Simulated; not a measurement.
Input, command and steps of a relaxation.

```yaml
crystal:
  lattice:
    - [-1.9604629959, 1.9604629959, 3.3506196168]
    - [1.9604629959, -1.9604629959, 3.3506196168]
    - [1.9604629959, 1.9604629959, -3.3506196168]
  atoms:
    - { symbol: B, position: [0.75, 0.25, 0.5] }
    - { symbol: As, position: [0.0, 0.0, 0.0] }
    - { symbol: O, position: [0.4151145111, 0.3378780764, 0.4851939396] }
    - { symbol: O, position: [0.6621219236, 0.1473158633, 0.0772364347] }
    - { symbol: O, position: [0.8526841367, 0.9299205714, 0.5148060604] }
    - { symbol: O, position: [0.0700794286, 0.5848854889, 0.9227635653] }
basis:
  ecutwfc: 420
kpoints:
  mp_grid: { grid: [8, 8, 8] }
hamiltonian:
  xc: lda
scf:
  occupations: { method: gaussian, width: 0.02 }
output:
  forces: true
  stress: true
  eigenvalues: true
relax:
  adjacent_minimum: "off"
  f_tol: 0.008
  max_steps: 50
  cell: { stress_tol: 0.08, p_target: 25.0 }
```

```bash
dft run input.yaml --threads 1 --pin off --max-ram 2560MiB --backend cpu --events-out ev --progress --plain --runs-dir out
```

All numbers below come from DFT LDA, scalar-relativistic, plane waves, PAW.

Of 13 frames 10 are shown, positions in Å and forces in eV/Å; the SCF threshold varies from step to step. Steps run on the plane waves of an earlier cell, with a Pulay correction in the pressure. The basis is chosen afresh for the last frame, the zero of the energies, and at times for earlier ones too; energy and pressure can step there, also at an unchanged geometry. Where two frames share a geometry here, they differ by under 2 meV/atom and 0.3 GPa. The relaxation lowers the enthalpy F + PV at the target pressure, so the free energy itself can rise.

```xyz
6
Lattice="-1.9605 1.9605 3.3506 1.9605 -1.9605 3.3506 1.9605 1.9605 -3.3506" Properties=species:S:1:pos:R:3:forces:R:3 pbc="T T T" step=1 free_energy_over_end_meV_per_atom=-5.46 pressure_GPa=36.97
B     0.0000    1.9605    1.6753    0.0000    0.0000    0.0000
As    0.0000    0.0000    0.0000    0.0000    0.0000    0.0000
O     0.7998    1.1026    0.8973    1.4666    0.2776    0.1188
O    -0.8578    1.1607    2.4533    0.2776   -1.4666   -0.1188
O     1.1607    0.8578    4.2479   -1.4666   -0.2776    0.1188
O     2.8183    0.7998   -0.8973   -0.2776    1.4666   -0.1188
6
Lattice="-1.9384 1.9384 3.3924 1.9384 -1.9384 3.3924 1.9384 1.9384 -3.3924" Properties=species:S:1:pos:R:3:forces:R:3 pbc="T T T" step=2 free_energy_over_end_meV_per_atom=-15.56 pressure_GPa=31.91
B     0.0000    1.9384    1.6962    0.0000    0.0000    0.0000
As    0.0000    0.0000    0.0000    0.0000    0.0000    0.0000
O     0.8264    1.0944    0.9082    0.8364    0.1842    0.1194
O    -0.8439    1.1120    2.4842    0.1842   -0.8364   -0.1194
O     1.1120    0.8439    4.3006   -0.8364   -0.1842    0.1194
O     2.7823    0.8264   -0.9082   -0.1842    0.8364   -0.1194
6
Lattice="-1.8995 1.8995 3.4687 1.8995 -1.8995 3.4687 1.8995 1.8995 -3.4687" Properties=species:S:1:pos:R:3:forces:R:3 pbc="T T T" step=4 free_energy_over_end_meV_per_atom=-5.72 pressure_GPa=25.98
B     0.0000    1.8995    1.7343    0.0000    0.0000    0.0000
As    0.0000    0.0000    0.0000    0.0000    0.0000    0.0000
O     0.8612    1.0790    0.9320   -0.0042   -0.0380    0.0056
O    -0.8205    1.0383    2.5367   -0.0380    0.0042   -0.0056
O     1.0383    0.8205    4.4007    0.0042    0.0380    0.0056
O     2.7200    0.8612   -0.9320    0.0380   -0.0042   -0.0056
6
Lattice="-1.8873 1.8873 3.5395 1.8873 -1.8873 3.5395 1.8873 1.8873 -3.5395" Properties=species:S:1:pos:R:3:forces:R:3 pbc="T T T" step=5 free_energy_over_end_meV_per_atom=-15.11 pressure_GPa=23.45
B     0.0000    1.8873    1.7698    0.0000    0.0000    0.0000
As    0.0000    0.0000    0.0000    0.0000    0.0000    0.0000
O     0.8547    1.0658    0.9558   -0.0004    0.0047   -0.0113
O    -0.8214    1.0326    2.5837    0.0047    0.0004    0.0113
O     1.0326    0.8214    4.4953    0.0004   -0.0047   -0.0113
O     2.7087    0.8547   -0.9558   -0.0047   -0.0004    0.0113
6
Lattice="-1.8851 1.8851 3.5237 1.8851 -1.8851 3.5237 1.8851 1.8851 -3.5237" Properties=species:S:1:pos:R:3:forces:R:3 pbc="T T T" step=6 free_energy_over_end_meV_per_atom=-7.02 pressure_GPa=24.99
B     0.0000    1.8851    1.7618    0.0000    0.0000    0.0000
As    0.0000    0.0000    0.0000    0.0000    0.0000    0.0000
O     0.8575    1.0660    0.9504    0.0034    0.0129    0.0105
O    -0.8191    1.0275    2.5733    0.0129   -0.0034   -0.0105
O     1.0275    0.8191    4.4741   -0.0034   -0.0129    0.0105
O     2.7041    0.8575   -0.9504   -0.0129    0.0034   -0.0105
6
Lattice="-1.8847 1.8847 3.5237 1.8847 -1.8847 3.5237 1.8847 1.8847 -3.5237" Properties=species:S:1:pos:R:3:forces:R:3 pbc="T T T" step=8 free_energy_over_end_meV_per_atom=-7.19 pressure_GPa=25.01
B     0.0000    1.8847    1.7619    0.0000    0.0000    0.0000
As    0.0000    0.0000    0.0000    0.0000    0.0000    0.0000
O     0.8578    1.0662    0.9505   -0.0003    0.0005   -0.0020
O    -0.8185    1.0269    2.5732    0.0005    0.0003    0.0020
O     1.0269    0.8185    4.4743    0.0003   -0.0005   -0.0020
O     2.7032    0.8578   -0.9505   -0.0005   -0.0003    0.0020
6
Lattice="-1.8744 1.8744 3.5510 1.8744 -1.8744 3.5510 1.8744 1.8744 -3.5510" Properties=species:S:1:pos:R:3:forces:R:3 pbc="T T T" step=9 free_energy_over_end_meV_per_atom=-3.77 pressure_GPa=25.11
B     0.0000    1.8744    1.7755    0.0000    0.0000    0.0000
As    0.0000    0.0000    0.0000    0.0000    0.0000    0.0000
O     0.8571    1.0596    0.9589    0.0017   -0.0055   -0.0020
O    -0.8148    1.0174    2.5921   -0.0055   -0.0017    0.0020
O     1.0174    0.8148    4.5099   -0.0017    0.0055   -0.0020
O     2.6892    0.8571   -0.9589    0.0055    0.0017    0.0020
6
Lattice="-1.8681 1.8681 3.5706 1.8681 -1.8681 3.5706 1.8681 1.8681 -3.5706" Properties=species:S:1:pos:R:3:forces:R:3 pbc="T T T" step=10 free_energy_over_end_meV_per_atom=-2.38 pressure_GPa=24.95
B     0.0000    1.8681    1.7853    0.0000    0.0000    0.0000
As    0.0000    0.0000    0.0000    0.0000    0.0000    0.0000
O     0.8563    1.0550    0.9652   -0.0010    0.0008   -0.0023
O    -0.8132    1.0119    2.6054    0.0008    0.0010    0.0023
O     1.0119    0.8132    4.5358    0.0010   -0.0008   -0.0023
O     2.6813    0.8563   -0.9652   -0.0008   -0.0010    0.0023
6
Lattice="-1.8634 1.8634 3.5826 1.8634 -1.8634 3.5826 1.8634 1.8634 -3.5826" Properties=species:S:1:pos:R:3:forces:R:3 pbc="T T T" step=12 free_energy_over_end_meV_per_atom=-0.13 pressure_GPa=25.01
B     0.0000    1.8634    1.7913    0.0000    0.0000    0.0000
As    0.0000    0.0000    0.0000    0.0000    0.0000    0.0000
O     0.8560    1.0521    0.9687    0.0006   -0.0011    0.0014
O    -0.8113    1.0074    2.6139   -0.0011   -0.0006   -0.0014
O     1.0074    0.8113    4.5513   -0.0006    0.0011    0.0014
O     2.6747    0.8560   -0.9687    0.0011    0.0006   -0.0014
6
Lattice="-1.8634 1.8634 3.5826 1.8634 -1.8634 3.5826 1.8634 1.8634 -3.5826" Properties=species:S:1:pos:R:3:forces:R:3 pbc="T T T" step=13 free_energy_over_end_meV_per_atom=0.00 pressure_GPa=25.00
B     0.0000    1.8634    1.7913    0.0000    0.0000    0.0000
As    0.0000    0.0000    0.0000    0.0000    0.0000    0.0000
O     0.8560    1.0521    0.9687    0.0007   -0.0008    0.0014
O    -0.8113    1.0074    2.6139   -0.0008   -0.0007   -0.0014
O     1.0074    0.8113    4.5513   -0.0007    0.0008    0.0014
O     2.6747    0.8560   -0.9687    0.0008    0.0007   -0.0014
```

Time: 2 min on 1 thread of Arm Neoverse V2 (shared host), peak memory 0.4 GiB.